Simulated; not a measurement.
A vibration from a frozen displacement in NbH$_{2}$

Level of theory: DFT PBEsol, scalar-relativistic, plane waves, PAW. Settings: plane waves to 420 eV, k-mesh 18×18×18 (Γ-centred), Gaussian smearing 0.15 eV. No spin polarisation. Energies are free energies at this smearing, counted from the undisturbed cell; pressure is positive in compression.

The undisturbed cell (as given, not relaxed at this level; it stands at -5.3 GPa, and it needn't be the usual structure):

```yaml
crystal:
  lattice:
    - [0.00000, 2.28150, 2.28150]
    - [2.28150, 0.00000, 2.28150]
    - [2.28150, 2.28150, 0.00000]
  atoms:
    - { symbol: Nb, position: [0.00000, 0.00000, 0.00000] }
    - { symbol: H, position: [0.25000, 0.25000, 0.25000] }
    - { symbol: H, position: [0.75000, 0.75000, 0.75000] }
```

Every H atom is moved by x along the Cartesian unit vector (-0.577, -0.577, -0.577); the cell and all other atoms stay fixed. The cell's volume is 23.75 Å³; the moved atoms weigh 2.016 u together and the others 92.906 u. Some rows repeat others by symmetry and weren't run.

```csv
x (Å),ΔE (meV/cell),total force on the moved atoms along the move (eV/Å),pressure (GPa)
-0.2000,181.00,1.9751,-2.5046
-0.1750,135.58,1.6631,-3.1774
-0.1500,97.65,1.3749,-3.7548
-0.1250,66.63,1.1101,-4.2404
-0.1000,42.01,0.8627,-4.6346
-0.0750,23.36,0.6315,-4.9391
-0.0500,10.31,0.4145,-5.1569
0.0000,0.00,0.0000,-5.3324
0.0500,10.31,-0.4145,-5.1569
0.0750,23.36,-0.6315,-4.9391
0.1000,42.01,-0.8627,-4.6346
0.1250,66.63,-1.1101,-4.2404
0.1500,97.65,-1.3749,-3.7548
0.1750,135.58,-1.6631,-3.1774
0.2000,181.00,-1.9751,-2.5046
```

Problem. What frequency belongs to this motion?

Solution. The force constant is k = −dF/dx = 8.290 eV/Å², from the parabola through x = -0.0500, 0 and 0.0500. In every cell the moved atoms swing against the rest, so the mass is μ = m₁m₂/(m₁ + m₂) = 1.973 u, and ν̃ = 521.5 cm⁻¹ × √(|k|/μ) = 1069 cm⁻¹, at this cell's pressure of -5.3 GPa. To first order in x, and within 1 %, the force on every atom lies along the move and, within each of the two groups, in proportion to the atom's mass, so this is itself a mode at the zone centre of this cell.

Problem. How far does the harmonic law reach?

Solution. At x = -0.200 Å, kx²/2 = 165.79 meV against the computed 181.00 meV (+9.2 %): the well stiffens in this direction at large amplitude.

Problem. The pressure changes with x². What does that say about the frequency under compression?

Solution. With E = k(V)x²/2, k ∝ V^(−2γ) and x scaling with the cell as V^(1/3), P − P0 = −∂E/∂V = (2γ − 2/3) ΔE/V. At x = 0.0750 Å, V(P − P0) = 23.75 × 0.39332 / 160.2 eV = 58.31 meV and ΔE = 23.36 meV, so γ = 1/3 + V(P − P0)/(2ΔE) = 1.58. This is the Grüneisen parameter of the motion under uniform scaling of the cell: shrinking the cell evenly by 1 % in volume raises the frequency by about 1.58 %.

In a metal these slopes depend on the k mesh and the smearing.

Cost: 7 of the runs behind this (PBEsol single point; inputs of 3 atoms) needed 3.2 to 23 s of wall time each (median 22 s), on one thread of Arm Neoverse V2 (where recorded). Some hosts were shared, and the program was a development build.
